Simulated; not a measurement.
TaRu: the effect of functional

The system is TaRu.

```
Ta Ru
1.0
     3.01174    0.00000    0.00000
     0.00000    3.01174    0.00000
     0.00000    0.00000    3.34320
Ta Ru
1 1
Direct
  0.50000 0.50000 0.50000
  0.00000 0.00000 0.00000
```

The cell isn't the ideal one: volume scaled by 0.96.

Alike in all runs:

- Program: an electronic-structure code
- Task: single point
- Potentials or basis: built-in PAW
- k mesh: 9 × 9 × 8
- Occupations: fermi-dirac, width 0.05 eV
- Spin: no spin polarisation

One run gave: pressure 6.2 GPa. Which functional did it use?
A. LDA
B. PBEsol
C. r2SCAN

B.

```tsv
functional	cutoff	pressure (GPa)
LDA	420 eV (not typed: the program's choice for these potentials)	0.3
PBEsol	420 eV (not typed: the program's choice for these potentials)	6.2
r2SCAN	500 eV (not typed: the program's choice for these potentials)	10.6
```

Caveats: the PAW data sets come from PBE, with cores solved anew for the run's functional, which leaves a small shift of forces and pressure.

Time and hardware: 3 timed runs behind this (inputs of 2 atoms) needed 7.1 to 17 s of wall time each, on 2 threads of Intel Xeon at 2.5 GHz (Skylake/Cascade Lake). The hosts were shared, so the times are rough. The program was a development build.
